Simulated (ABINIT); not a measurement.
Fe:

```xyz
2
Lattice="2.4342 0.0000 0.0000 -1.2171 2.1080 0.0000 0.0000 0.0000 3.8419" Properties=species:S:1:pos:R:3 pbc="T T T"
Fe    1.2171    0.7027    2.8815
Fe    0.0000    1.4054    0.9605
```

This isn't the form of Fe at room conditions, which is bcc.

Program: ABINIT 10.8.3 (patched build). Alike in all runs: task single point; level r2SCAN; spin collinear, ferromagnetic start; cell as given; k mesh 12 × 12 × 7; smearing fermi-dirac 0.05 eV.

Q: Order these runs on this cell by their pressure, lowest first.
A. potentials or basis unnamed-code PAW PBE default generated set, frozen core; cutoff (eV) 490; fine-grid cutoff 979.61 eV
B. potentials or basis JTH PAW PBE v2.0; cutoff (eV) 844; fine-grid cutoff 1442.2 eV
C. potentials or basis SG15 NC PBE v1.2; cutoff (eV) 1306

A: B (17.5 GPa), A (56.4 GPa), C (61.1 GPa).

Caveats: the PAW data sets were made with another functional, which shifts forces and pressure a little (some runs); the pressure on the cell as given is tens of GPa (some runs); the potentials were made for another functional, which shifts forces and pressure (some runs); the atomic spheres overlap (some runs).

Timing: 3 timed runs behind this (r2SCAN single point; inputs of 2 atoms) took 2.7 to 3.9 min of wall time each, on 4 MPI ranks of Arm Neoverse V2. Launch command: `mpirun --bind-to none -np 4 abinit run.abi > log 2>&1`. The hosts were shared with other jobs.
